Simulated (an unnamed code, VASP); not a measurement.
**One calculation of BaO, two programs**

Contents of POSCAR:

```
BaO
1.0
    3.8186334614      0.0000000000      0.0000000000
   -1.9093167307      3.3070335853      0.0000000000
    0.0000000000      0.0000000000      6.6541991900
Ba O
2 2
Direct
    0.6666666667      0.3333333333      0.7500000000
    0.3333333333      0.6666666667      0.2500000000
    0.0000000000      0.0000000000      0.0000000000
    0.0000000000      0.0000000000      0.5000000000
```

INCAR.step1

```
ALGO     = Normal         # electronic algorithm
EDIFF    = 1E-5           # SCF threshold, eV
ENCUT    = 520            # plane-wave cutoff, eV
GGA      = PE             # functional
ISIF     = 2              # what is computed and relaxed
ISMEAR   = -1             # smearing method
LASPH    = T              # aspherical terms in the spheres
LCHARG   = F              # write CHGCAR
LREAL    = F              # projectors in reciprocal space
LWAVE    = T              # write WAVECAR
NELM     = 100            # most SCF steps
PREC     = Accurate       # precision mode
SIGMA    = 0.05           # smearing width, eV
```

INCAR.step2

```
AEXX     = 0.25           # exact-exchange fraction
ALGO     = Normal         # electronic algorithm
EDIFF    = 1E-6           # SCF threshold, eV
ENCUT    = 520            # plane-wave cutoff, eV
GGA      = PE             # functional
HFSCREEN = 0.4            # screening, 1/A
ISIF     = 2              # what is computed and relaxed
ISMEAR   = -1             # smearing method
ISTART   = 1            
LASPH    = T              # aspherical terms in the spheres
LCHARG   = F              # write CHGCAR
LHFCALC  = T              # exact exchange
LREAL    = F              # projectors in reciprocal space
LWAVE    = F              # write WAVECAR
NELM     = 100            # most SCF steps
PREC     = Accurate       # precision mode
PRECFOCK = Fast         
SIGMA    = 0.05           # smearing width, eV
```

Contents of KPOINTS:

```
k-points
0
Gamma
  4 4 2
```

The input input.yaml:

```yaml
crystal:
  lattice:
    - [3.8186334614, 0.0, 0.0]
    - [-1.9093167307, 3.3070335853, 0.0]
    - [0.0, 0.0, 6.65419919]
  atoms:
    - { symbol: Ba, position: [0.6666666667, 0.3333333333, 0.75] }
    - { symbol: Ba, position: [0.3333333333, 0.6666666667, 0.25] }
    - { symbol: O, position: [0.0, 0.0, 0.0] }
    - { symbol: O, position: [0.0, 0.0, 0.5] }
hamiltonian:
  xc: { exchange: pbe, correlation: pbe, exx: { coeff: 0.25, omega: 0.4 } }
  pseudopotentials: { kind: paw }
kpoints:
  mp_grid: { grid: [4, 4, 2] }
scf:
  occupations: { method: fermi_dirac, width: 0.05 }
output:
  forces: true
  stress: true
  eigenvalues: true
  write_density: true
  write_potential: true
  elf: true
  volumetric_format: npy
```

The cell comes from a database or a generator and needn't be the stable form of this composition.

Alike in both runs: task single point; functional HSE(alpha, omega); k mesh 4 × 4 × 2; occupations fermi-dirac, width 0.05 eV; no spin polarisation.

```csv
,VASP,unnamed code
version,VASP 6.6.1,unnamed code
potentials or method,"VASP PAW PBE potentials, release 64 (Ba_sv, O)",unnamed-code PAW
plane-wave cutoff (eV),520,420
valence electrons in the cell,32,32
```

|  | VASP | unnamed code | unnamed code less VASP |
| --- | --- | --- | --- |
| gap on the k mesh at the Fermi level (eV) | 3.22 | 3.35 | +0.125 |
| least direct gap on the mesh (eV) | 3.30 | 3.40 | +0.100 |
| pressure (GPa) | -0.2 | -1.8 | -1.59 |
| largest component of the traceless stress (GPa) | 0.11 | 0.08 | -0.031 |

With one functional, cell and mesh, what is left measures potentials, basis and numerics.

Caveats: the k mesh is coarse (spacing up to 0.47 Å⁻¹), so the values aren't converged, least of all with exact exchange; spin-orbit coupling is left out, which moves the levels of the heavy elements; the PAW data sets were made with another functional, which shifts forces and pressure a little (VASP); the PAW data sets come from PBE, with cores solved anew for the run's functional, which leaves a small shift of forces and pressure (unnamed code); the thresholds are loose for stress (unnamed code). A k mesh can miss the band edges.

Run times:

|  | VASP | unnamed code |
| --- | --- | --- |
| wall time | not given | 7.9 s |
| run on | 1 core | 2 threads |
| processor | Intel Xeon Platinum 8559C (Emerald Rapids) | AMD EPYC 7R13 (Zen 3) |
| GPUs | none | 1 NVIDIA H100 GPU |
| launch command | `mpirun -np 1 vasp_std > vasp.out` | not recorded |

Each run was timed once on a shared host, so it is rough. A run may also have computed things that aren't shown. The unnamed code was a development build. These times show the scale of the cost.
